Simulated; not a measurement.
# AgI: response to strain

AgI is deformed so: equal xx and yy strain of +1 %. What stress and forces result, by LAPW, PAW and all-electron datasets made for the crystal?

Program: an electronic-structure code. Level of theory: DFT PBE, scalar-relativistic. These are calculated values, not measurements.

**1. The starting structure**

The structure is hexagonal, space group P6_3mc (No. 186). The conventional cell has a = 4.580 Å, b = 4.580 Å, c = 7.510 Å, α = 90.00°, β = 90.00°, γ = 120.00°. Ag (site symmetry 3m) has 4 I at 2.81 to 2.82 Å as nearest neighbours. Around I (site symmetry 3m) lie 4 Ag at 2.81 to 2.82 Å.

Structure file:

```cif
data_structure
_symmetry_space_group_name_H-M 'P 1'
_symmetry_Int_Tables_number 1
_cell_length_a 4.5800
_cell_length_b 4.5800
_cell_length_c 7.5100
_cell_angle_alpha 90.000
_cell_angle_beta 90.000
_cell_angle_gamma 120.000
_cell_volume 136.43
loop_
_atom_site_label
_atom_site_type_symbol
_atom_site_fract_x
_atom_site_fract_y
_atom_site_fract_z
_atom_site_occupancy
Ag1 Ag 0.33333 0.66667 0.00000 1
Ag2 Ag 0.66667 0.33333 0.50000 1
I1 I 0.33333 0.66667 0.37500 1
I2 I 0.66667 0.33333 0.87500 1
```

Atoms are numbered in the order of the input: Ag1, Ag2, I3, I4.

**2. The deformed structure**

Space group P6_3mc before, P6_3mc after.

**3. Full-potential LAPW**

File input.yaml:

```yaml
crystal:
  lattice:
    - [4.6258015966, 0.0, 0.0]
    - [-2.3129007983, 4.0060616955, 0.0]
    - [0.0, 0.0, 7.51]
  atoms:
    - { symbol: Ag, position: [0.3333333333, 0.6666666667, 0.0] }
    - { symbol: Ag, position: [0.6666666667, 0.3333333333, 0.5] }
    - { symbol: I, position: [0.3333333333, 0.6666666667, 0.375] }
    - { symbol: I, position: [0.6666666667, 0.3333333333, 0.875] }
kpoints:
  mp_grid: { grid: [8, 8, 4] }
  band_path:
    path:
      - [0.0, 0.0, 0.0]
      - [0.5, 0.0, 0.0]
      - [0.3333333333, 0.3333333333, 0.0]
      - [0.0, 0.0, 0.0]
      - [0.0, 0.0, 0.5]
      - [0.5, 0.0, 0.5]
      - [0.3333333333, 0.3333333333, 0.5]
      - [0.0, 0.0, 0.5]
      - [0.5, 0.0, 0.5]
    npoints: 5
scf:
  occupations: { method: fermi_dirac, width: 0.01 }
hamiltonian:
  xc: pbe
  pseudopotentials: { kind: all_electron, lapw: { basis_error: 0.0005 } }
output:
  forces: true
  stress: true
  eigenvalues: true
```

The run is started by

```bash
dft run input.yaml --threads 1 --pin off --max-ram 4096MiB --backend cpu --events-out ev --progress --plain --runs-dir out
```

Standard output:

```text
LAPW: plane waves up to 8.373 Å⁻¹, error target 5.0e-4 eV per atom; small_component_spin mean_spin; Ag in spheres of 1.423 Å, 19 of its electrons in bands, Dirac shells []; I in spheres of 1.393 Å, 25 of its electrons in bands, Dirac shells []
Engine: dft
Pseudopotentials: kind: all_electron
Pseudopotential: Ag, LAPW, valence charge 19, Koelling and Harmon's equation, gaussian nucleus
Pseudopotential: I, LAPW, valence charge 25, Koelling and Harmon's equation, gaussian nucleus
Functional definition: PBE
  parameter kappa = 0.804
  parameter beta = 0.06672455060314922
  exchange = pbe_x(kappa = kappa, mu = beta*pi^2/3)
  correlation = pbe_c(beta = beta)
Crystal: 4 atoms, lattice volume = 139.170 Å³
Basis set: ecut = 267.1276049614833 eV, 1389 PW (Γ), exchange–correlation at level 2
Bands: 53, of which v1, the nominal top of the filled ones, is band 44 counted from 1 (43 counted from 0)
Symmetry: 12 space group operations
Space group: P63mc (ITA 186), of the structure as read, at distance tolerance 5.2e-5 Å
k-points: 30 of 256 (time reversal used)
Non-local potential: Ag, projectors of the file, none
Non-local potential: I, projectors of the file, none
Initial density: superposition of atomic densities (chi_scale 0.1, normalization cell, long waves kept (reshape's long-wave potential 0.00 eV rms))
Initial wavefunctions: plane waves of lowest kinetic energy (no species holds an atomic orbital)
Functional: x = pbe(κ = 0.804, μ = 0.2195149727645171), c = pbe(β = 0.06672455060314922)
iter 1 solved again at ethr=2.98e-4 eV; its pass at ethr=1.00e-1 eV (dr2=2.62e-1 eV) is discarded
SCF iter   1: F=—  HF=-676597.600148 eV  |F-HF|=—  |Δ(HF+E_count)|=         —  Δρ=1.09e-2  dr2=2.66e-1  ethr=2.98e-4  ⟨swp⟩=3.1  Hψ=10523  notcnv=0
preconditioner: auto → Resta (q_TF=auto, 2.528 Å⁻¹)  ε∞=4.8  [insulator: Δε(μ)=1.239 eV  Ē_g=9.648 eV  σ=0.010 eV  W_gap=1.00  n_scr=36 (ndim 8)  ℏωp=18.9 eV  f_vac=0.254  D(μ)=0.00/eV (n_scr^D=0)  ε∞_Penn≈4.8]
SCF iter   2: F=—  HF=-676597.459436 eV  |F-HF|=—  |Δ(HF+E_count)|=   1.41e-1  Δρ=5.05e-3  dr2=5.18e-2  ethr=2.98e-4  ⟨swp⟩=3.0  Hψ=5083  notcnv=0
SCF iter   3: F=—  HF=-676597.433159 eV  |F-HF|=—  |Δ(HF+E_count)|=   2.63e-2  Δρ=4.15e-3  dr2=3.79e-2  ethr=5.89e-5  ⟨swp⟩=2.1  Hψ=4832  notcnv=0
SCF iter   4: F=—  HF=-676597.430705 eV  |F-HF|=—  |Δ(HF+E_count)|=         —  Δρ=1.52e-3  dr2=5.98e-3  ethr=4.31e-5  ⟨swp⟩=2.0  Hψ=4830  notcnv=0
the basis was enlarged: its passes take 163.3 KiB over the memory plan, 1 of 1 planned eigensolver slots
iter 5 solved again at ethr=3.59e-7 eV; its pass at ethr=6.80e-6 eV (dr2=3.16e-4 eV) is discarded
SCF iter   5: F=—  HF=-676597.431754 eV  |F-HF|=—  |Δ(HF+E_count)|=   1.05e-3  Δρ=2.87e-4  dr2=3.16e-4  ethr=3.59e-7  ⟨swp⟩=2.0  Hψ=8077  notcnv=0
SCF iter   6: F=—  HF=-676597.432107 eV  |F-HF|=—  |Δ(HF+E_count)|=   3.54e-4  Δρ=1.06e-4  dr2=3.62e-5  ethr=3.59e-7  ⟨swp⟩=3.0  Hψ=5012  notcnv=0
SCF iter   7: F=—  HF=-676597.432216 eV  |F-HF|=—  |Δ(HF+E_count)|=   1.08e-4  Δρ=3.26e-5  dr2=3.64e-6  ethr=4.11e-8  ⟨swp⟩=3.0  Hψ=5165  notcnv=0
SCF iter   8: F=—  HF=-676597.432221 eV  |F-HF|=—  |Δ(HF+E_count)|=   5.06e-6  Δρ=1.43e-5  dr2=5.08e-7  ethr=4.14e-9  ⟨swp⟩=3.0  Hψ=5002  notcnv=0
SCF iter   9: F=-676597.432222 eV  HF=-676597.432222 eV  |F-HF|=9.77e-8  |Δ(HF+E_count)|=   9.93e-7  Δρ=4.46e-6  dr2=4.53e-8  ethr=5.78e-10  ⟨swp⟩=3.0  Hψ=4929  notcnv=0
SCF 1 converged in 9 iterations: F = -676597.432222 eV  dr2 = 4.53e-8
NSCF: frozen V_eff on 41 k-points
SCF converged after 9 iterations
Free energy (F): -676597.432222 eV
Harris-Foulkes:  -676597.432222 eV  (|F-HF|=9.77e-8)
Internal energy: -676597.432222 eV  (E = F + TS)
E sigma→0 (E₀):  -676597.432222 eV
Fermi energy:    8.542254 eV
--- Per-component energies (eV) ---
  E_band       = -3517.333159
  E_kinetic    = 712385.905159
  E_xc         = -18015.177814
  E_electrostatic = -1370968.159567  (all electrons and nuclei)
  E_smearing   = -0.000000  (= −TS)
  E_closure    = 0.000000  (closes the sum)
  E_atoms      = -676587.926139  (free atoms, spherical and without spin; not in F)
  Σ components = -676597.432222   (vs F -676597.432222, Δ=0.00e0)
  Basis errors (estimates in eV, not in F): energy 2.3e-4 per atom: plane waves 2.1e-4 (1.2e-4 summed), levels above the bands 0.0e0, relativity 2.3e-8, radial functions 1.9e-5, core shells 7.4e-7; eigenvalues (radial functions only) 4.9e-7; not estimated: angular momenta, meshes, grids; target (lapw.basis_error) 5.0e-4; muffin-tin radii Ag 1.423 Å, I 1.393 Å
--- Forces (eV/Å), atoms counted from 1 ---
  atom   1  Ag     0.00000000     0.00000000    -0.03076247
  atom   2  Ag    -0.00000000    -0.00000000    -0.03076247
  atom   3  I      0.00000000     0.00000000     0.03075919
  atom   4  I      0.00000000    -0.00000000     0.03075919
  max |Σ_I F_I| component: 6.56e-6 eV/Å
--- Stress (GPa, compression-positive) ---
        1.222403       0.000000       0.000000
        0.000000       1.222403       0.000000
        0.000000       0.000000       1.597442
  P = ⅓ Tr σ = 1.3474 GPa (13.474 kbar)
--- Band table (eV; the first three rows and the last of 30) ---
  k-point 0: bands = ["-167.1256", "-167.1256", "-114.1174", "-114.1174", "-114.1164", "-114.1164", "-114.1164", "-114.1164", "-82.6405", "-82.6405", "-46.1561", "-46.1559", "-46.1546", "-46.1546", "-46.1546", "-46.1546", "-36.9099", "-36.9096", "-36.9086", "-36.9086", "-36.9085", "-36.9085", "-36.9057", "-36.9057", "-36.9056", "-36.9056", "-4.8684", "-4.5820", "3.7453", "3.7561", "3.7561", "3.8152", "3.8966", "3.8966", "4.8109", "4.8109", "4.9029", "4.9029", "4.9979", "7.1442", "7.1442", "7.8027", "7.8510", "7.8510", "9.2266", "10.4761", "13.6248", "13.6248", "13.8621", "14.5378", "14.5378", "15.2230", "16.5540"]
  k-point 1: bands = ["-167.1256", "-167.1256", "-114.1174", "-114.1174", "-114.1164", "-114.1164", "-114.1164", "-114.1164", "-82.6405", "-82.6405", "-46.1561", "-46.1560", "-46.1546", "-46.1546", "-46.1546", "-46.1546", "-36.9099", "-36.9097", "-36.9085", "-36.9085", "-36.9085", "-36.9085", "-36.9057", "-36.9057", "-36.9056", "-36.9056", "-4.8280", "-4.6256", "3.7087", "3.7219", "3.7717", "3.7717", "3.8703", "3.8703", "4.8282", "4.8282", "4.8941", "4.8941", "5.3823", "7.1672", "7.2427", "7.2427", "7.7418", "7.7418", "9.8784", "10.5304", "13.4746", "13.6907", "13.6907", "14.3103", "14.3103", "14.5365", "16.6787"]
  k-point 2: bands = ["-167.1256", "-167.1256", "-114.1174", "-114.1174", "-114.1164", "-114.1164", "-114.1164", "-114.1164", "-82.6405", "-82.6405", "-46.1560", "-46.1560", "-46.1546", "-46.1546", "-46.1546", "-46.1546", "-36.9098", "-36.9098", "-36.9085", "-36.9085", "-36.9085", "-36.9085", "-36.9057", "-36.9057", "-36.9057", "-36.9057", "-4.7284", "-4.7284", "3.6641", "3.6641", "3.8157", "3.8157", "3.8157", "3.8157", "4.8653", "4.8653", "4.8653", "4.8653", "6.2128", "6.2128", "7.4869", "7.4869", "7.4869", "7.4869", "10.5076", "10.5076", "13.5238", "13.5238", "13.9298", "13.9298", "13.9298", "13.9298", "17.1223"]
  k-point 29: bands = ["-167.1256", "-167.1256", "-114.1174", "-114.1174", "-114.1164", "-114.1164", "-114.1164", "-114.1164", "-82.6405", "-82.6405", "-46.1560", "-46.1560", "-46.1547", "-46.1547", "-46.1547", "-46.1547", "-36.9097", "-36.9097", "-36.9087", "-36.9087", "-36.9086", "-36.9086", "-36.9057", "-36.9057", "-36.9056", "-36.9056", "-4.5230", "-4.5230", "3.6963", "3.6963", "3.9398", "3.9398", "4.1426", "4.1426", "4.8237", "4.8237", "5.0337", "5.0337", "5.1560", "5.1560", "6.0538", "6.0538", "6.7680", "6.7680", "11.7493", "11.7493", "13.3973", "13.3973", "13.9056", "13.9056", "15.7309", "15.7309", "16.7742"]
```

Wall time 2.6 min (1 thread of Arm Neoverse V1, shared host); peak memory 0.58 GiB.

In short: pressure 1.35 GPa; gap 1.38 eV, direct at Γ; largest force 0.031 eV/Å.

**4. Frozen-core PAW**

File input.yaml:

```yaml
crystal:
  lattice:
    - [4.6258015966, 0.0, 0.0]
    - [-2.3129007983, 4.0060616955, 0.0]
    - [0.0, 0.0, 7.51]
  atoms:
    - { symbol: Ag, position: [0.3333333333, 0.6666666667, 0.0] }
    - { symbol: Ag, position: [0.6666666667, 0.3333333333, 0.5] }
    - { symbol: I, position: [0.3333333333, 0.6666666667, 0.375] }
    - { symbol: I, position: [0.6666666667, 0.3333333333, 0.875] }
kpoints:
  mp_grid: { grid: [8, 8, 4] }
scf:
  occupations: { method: fermi_dirac, width: 0.01 }
hamiltonian:
  xc: pbe
  pseudopotentials: { kind: paw }
output:
  forces: true
  stress: true
  eigenvalues: true
  efg: { contact_densities: true }
  write_density: true
  write_potential: true
  elf: true
  volumetric_format: npy
```

The run is started by

```bash
dft run input.yaml --threads 1 --pin off --max-ram 4096MiB --backend cpu --events-out ev --progress --plain --runs-dir out
```

Standard output:

```text
Ag, I: output.efg is read without spin–orbit coupling, which moves field gradients at and beside such atoms by some per cent and up to a factor of two; PAW files take it under magnetization.noncollinear and magnetization.spin_orbit
[... 1 set-up line as earlier in the session ...]
Pseudopotentials: kind: paw
Pseudopotential: Ag, paw, valence charge 19, recommended cutoff 420 eV (normal)
Pseudopotential: I, paw, valence charge 17, recommended cutoff 420 eV (normal)
[... 5 set-up lines as earlier in the session ...]
Crystal: 4 atoms, lattice volume = 139.170 Å³
Basis set: ecut = 420 eV, 2731 PW (Γ), exchange–correlation on 64×64×108 points (8 copies of the dense FFT grid, shifted against one another)
Bands: 44, of which v1, the nominal top of the filled ones, is band 36 counted from 1 (35 counted from 0)
[... 2 set-up lines as earlier in the session ...]
k-points: 30 of 256 (time reversal used)
Non-local potential: Ag, projectors of the file, l = 0: 3, l = 1: 2, l = 2: 2, l = 3: 1
Non-local potential: I, projectors of the file, l = 0: 2, l = 1: 2, l = 2: 2, l = 3: 2
PAW form: soft (Blöchl's): semilocal exchange-correlation on the pseudo side does not see the compensation charge
PAW one-centre angular grid: Ag, 590 points (default); XC on 64 Gauss nodes
PAW one-centre angular grid: I, 590 points (default); XC on 64 Gauss nodes
Initial density: superposition of atomic densities (neutral atoms: chi_scale 0, normalization atom), corrected by the library's trained network
Initial wavefunctions: pseudopotential atomic-orbital guess
[... 1 set-up line as earlier in the session ...]
SCF iter   1: F=—  HF=-30207.983930 eV  |F-HF|=—  |Δ(HF+E_count)|=         —  Δρ=9.46e-4  dr2=2.18e-3  ethr=1.77e-3  ⟨swp⟩=8.1  Hψ=5773  notcnv=0
preconditioner: auto → Resta (q_TF=auto, 2.444 Å⁻¹)  ε∞=4.9  [insulator: Δε(μ)=1.370 eV  Ē_g=9.578 eV  σ=0.010 eV  W_gap=1.00  n_scr=34 (ndim 8)  ℏωp=18.9 eV  f_vac=0.224  D(μ)=0.00/eV (n_scr^D=0)  ε∞_Penn≈4.9]
SCF iter   2: F=—  HF=-30207.984714 eV  |F-HF|=—  |Δ(HF+E_count)|=   7.84e-4  Δρ=6.35e-4  dr2=9.12e-4  ethr=3.03e-6  ⟨swp⟩=3.0  Hψ=2749  notcnv=0  defer=87
SCF iter   3: F=—  HF=-30207.984742 eV  |F-HF|=—  |Δ(HF+E_count)|=   2.78e-5  Δρ=3.78e-4  dr2=1.88e-4  ethr=1.27e-6  ⟨swp⟩=2.6  Hψ=2245  notcnv=0  defer=87
SCF iter   4: F=—  HF=-30207.984757 eV  |F-HF|=—  |Δ(HF+E_count)|=   1.48e-5  Δρ=1.21e-4  dr2=1.99e-5  ethr=2.61e-7  ⟨swp⟩=2.0  Hψ=2058  notcnv=0  defer=87
SCF iter   5: F=—  HF=-30207.984794 eV  |F-HF|=—  |Δ(HF+E_count)|=   3.68e-5  Δρ=4.44e-5  dr2=4.18e-6  ethr=2.77e-8  ⟨swp⟩=2.1  Hψ=1708  notcnv=0  defer=87
SCF iter   6: F=—  HF=-30207.984801 eV  |F-HF|=—  |Δ(HF+E_count)|=   7.56e-6  Δρ=1.17e-5  dr2=2.52e-7  ethr=5.81e-9  ⟨swp⟩=2.0  Hψ=1773  notcnv=0  defer=87
SCF iter   7: F=-30207.984802 eV  HF=-30207.984802 eV  |F-HF|=3.09e-8  |Δ(HF+E_count)|=   4.13e-7  Δρ=7.05e-6  dr2=8.12e-8  ethr=1.39e-10  ⟨swp⟩=15.6  Hψ=10099  notcnv=0
SCF 1 converged in 7 iterations: F = -30207.984802 eV  dr2 = 8.12e-8
SCF converged after 7 iterations
Free energy (F): -30207.984802 eV
Harris-Foulkes:  -30207.984802 eV  (|F-HF|=3.09e-8)
Internal energy: -30207.984802 eV  (E = F + TS)
E sigma→0 (E₀):  -30207.984802 eV
Fermi energy:    7.258786 eV
--- Per-component energies (eV) ---
  E_band       = -1571.738502
  E_kinetic    = 1433.746272
  E_local      = -11112.938918  (includes V_loc(G=0)·N_el)
  E_nonlocal   = -16.097056
  E_hartree    = 5255.717379
  E_xc         = -623.009106
  E_vxc        = -723.082242  (∫ρ·V_xc dr)
  E_paw        = -17442.149771  (= ΣΔE_a)
  E_vpaw       = -1664.829233  (= ΣTr[D̂ρ^β])
  E_aug_tail   = 0.000584  (compensation charges beyond the density's cutoff)
  E_ewald      = -7703.254186
  E_smearing   = -0.000000  (= −TS)
  E_closure    = 0.000000  (closes the sum)
  Σ components = -30207.984802   (vs F -30207.984802, Δ=0.00e0)
--- Forces (eV/Å), atoms counted from 1 ---
  atom   1  Ag    -0.00000000    -0.00000000    -0.03065584
  atom   2  Ag     0.00000000     0.00000000    -0.03065584
  atom   3  I      0.00000000    -0.00000000     0.03068196
  atom   4  I      0.00000000     0.00000000     0.03068196
  max |Σ_I F_I| component: 5.22e-5 eV/Å
--- Stress (GPa, compression-positive) ---
        1.212399       0.000000       0.000000
        0.000000       1.212399       0.000000
        0.000000       0.000000       1.587353
  P = ⅓ Tr σ = 1.3374 GPa (13.374 kbar)
--- PAW observables at the nuclei: V_zz in 10²¹ V/m², potentials from the cell's mean, atoms counted from 1 ---
  atom   1  Ag V_zz =    -0.234592   η = 0.0000   by run symmetry: allowed
            electrostatic potential = -7473.678542 V   contact ρ = 948375.105526 e/Å³
  atom   2  Ag V_zz =    -0.234592   η = 0.0000   by run symmetry: allowed
            electrostatic potential = -7473.678542 V   contact ρ = 948375.105526 e/Å³
  atom   3  I  V_zz =    +0.229741   η = 0.0000   by run symmetry: allowed
            electrostatic potential = -8887.290822 V   contact ρ = 1603925.280047 e/Å³
  atom   4  I  V_zz =    +0.229741   η = 0.0000   by run symmetry: allowed
            electrostatic potential = -8887.290822 V   contact ρ = 1603925.280047 e/Å³
--- Band table (eV; the first three rows and the last of 30) ---
  k-point 0: bands = ["-83.9180", "-83.9180", "-47.4362", "-47.4361", "-47.4347", "-47.4347", "-47.4346", "-47.4346", "-38.1922", "-38.1920", "-38.1908", "-38.1908", "-38.1908", "-38.1908", "-38.1881", "-38.1881", "-38.1880", "-38.1880", "-6.1507", "-5.8644", "2.4620", "2.4729", "2.4729", "2.5310", "2.6133", "2.6133", "3.5283", "3.5283", "3.6204", "3.6204", "3.7152", "5.8608", "5.8608", "6.5194", "6.5677", "6.5677", "7.9429", "9.1919", "12.3397", "12.3397", "12.5773", "13.2532", "13.2532", "13.9396"]
  k-point 1: bands = ["-83.9180", "-83.9180", "-47.4362", "-47.4361", "-47.4347", "-47.4347", "-47.4346", "-47.4346", "-38.1922", "-38.1920", "-38.1908", "-38.1908", "-38.1908", "-38.1908", "-38.1881", "-38.1881", "-38.1880", "-38.1880", "-6.1104", "-5.9079", "2.4253", "2.4380", "2.4884", "2.4884", "2.5870", "2.5870", "3.5457", "3.5457", "3.6116", "3.6116", "4.0993", "5.8839", "5.9593", "5.9593", "6.4585", "6.4585", "8.5947", "9.2463", "12.1901", "12.4058", "12.4058", "13.0257", "13.0257", "13.2529"]
  k-point 2: bands = ["-83.9180", "-83.9180", "-47.4361", "-47.4361", "-47.4347", "-47.4347", "-47.4347", "-47.4347", "-38.1921", "-38.1921", "-38.1908", "-38.1908", "-38.1908", "-38.1908", "-38.1880", "-38.1880", "-38.1880", "-38.1880", "-6.0108", "-6.0108", "2.3805", "2.3805", "2.5324", "2.5324", "2.5324", "2.5324", "3.5828", "3.5828", "3.5828", "3.5828", "4.9295", "4.9295", "6.2036", "6.2036", "6.2036", "6.2036", "9.2236", "9.2236", "12.2399", "12.2399", "12.6451", "12.6451", "12.6451", "12.6451"]
  k-point 29: bands = ["-83.9180", "-83.9180", "-47.4361", "-47.4361", "-47.4347", "-47.4347", "-47.4347", "-47.4347", "-38.1920", "-38.1920", "-38.1909", "-38.1909", "-38.1908", "-38.1908", "-38.1880", "-38.1880", "-38.1880", "-38.1880", "-5.8054", "-5.8054", "2.4125", "2.4125", "2.6563", "2.6563", "2.8592", "2.8592", "3.5411", "3.5411", "3.7510", "3.7510", "3.8733", "3.8733", "4.7704", "4.7704", "5.4845", "5.4845", "10.4651", "10.4651", "12.1134", "12.1134", "12.6218", "12.6218", "14.4470", "14.4470"]
```

It took 28 s on 1 thread of Arm Neoverse V1, shared host; peak memory 0.47 GiB.

Read from it: pressure 1.34 GPa; gap on the k mesh 1.38 eV; largest force 0.031 eV/Å; Vzz Ag1 -0.23 (η = 0.00), I3 0.23 (η = 0.00) (10²¹ V/m²).

Density in a lattice plane of the grid's cell (edges 4.63 and 7.51 Å, at 0.333 of the third edge), which holds Ag and I.

Ten even steps from ' ' (0.01 e/Å³) to '@' (19.60 e/Å³):
```
                ..::..      
                --%%##::    
                --####::    
                ..::::      
                            
                            
                            
                  ....      
                --**++::    
              ..++@@%%--    
                --**++::    
                  ....      
                            
                            
                            
                            
                            
                            
                            
                            
```
Columns run along the first of these edges and rows up along the second, over one cell in 14 and 20 even steps from the bottom left corner. Atoms in the plane (fractional): Ag at (0.67, 0.50), I at (0.67, 0.88).

ELF in the same plane.

Ten even steps from ' ' (0.01) to '@' (0.84):
```
--........==%%##**++++######
==......::**%%##----::++##%%
++..  ..::##%%##----::++##%%
++..    ::**%%##**==++**##%%
--      ..==##%%######%%%%**
..        ..--++++++++++==--
            ................
          ....::==++==--::..
....::::....::==**%%##**--..
..--++++--..::++##@@@@##==..
--**####++::..==**%%##**--..
==##%%%%##--..::==++++--::::
++##%%%%##==....::::::::..::
++######**==..............::
--++++++==::..            ..
..::::::..                  
    ....                    
  ........  ..::======--....
............--**%%%%%%##++::
..........::**%%######%%%%++
```
Columns run along the first of these edges and rows up along the second, over one cell in 14 and 20 even steps from the bottom left corner. Atoms in the plane (fractional): Ag at (0.67, 0.50), I at (0.67, 0.88).

Both are smooth fields of the valence electrons: close to the nuclei they are not physical.

Maxima of ELF outside the ion cores: 0.71 beside I, off the lines to its neighbours, 1.3 Å from I.

(Continued in part 2 of 2.)
